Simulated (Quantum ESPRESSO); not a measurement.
# TlBr in Quantum ESPRESSO: the effect of functional

TlBr:

```
CELL_PARAMETERS angstrom
3.98000 0.00000 0.00000
0.00000 3.98000 0.00000
0.00000 0.00000 3.98000
ATOMIC_POSITIONS crystal
Tl 0.00000 0.00000 0.00000
Br 0.50000 0.50000 0.50000
```

Alike in all runs:

```yaml
Program: Quantum ESPRESSO 7.5
Task: band structure
Potentials_or_basis: SG15 PBE 1.2
Cutoff: 844 eV
Density_cutoff: 3374 eV
k_mesh: 7 × 7 × 7
Occupations: fermi-dirac, width 0.05 eV
Spin: no spin polarisation
```

| functional | dispersion | pressure (GPa) |
| --- | --- | --- |
| LDA | - | ? |
| PBEsol | - | -1.1 |
| RPBE | - | 3.1 |
| AM05 | - | -0.1 |
| BLYP | - | 3.5 |
| rPW86PBE | rVV10 | 0.4 |

**Question.** What does the run with functional LDA give?

**Answer.** Pressure -2.6 GPa.

Caveats: the potentials were made for another functional, which shifts forces and pressure.

Runs at the PBE level aren't shown here.

Cost: 6 timed runs behind this (inputs of 2 atoms) took 87 s to 1.9 min of wall time each (median 96 s), on one thread of Intel Xeon Platinum 8259CL (Skylake/Cascade Lake). The hosts were shared, so the times are rough.
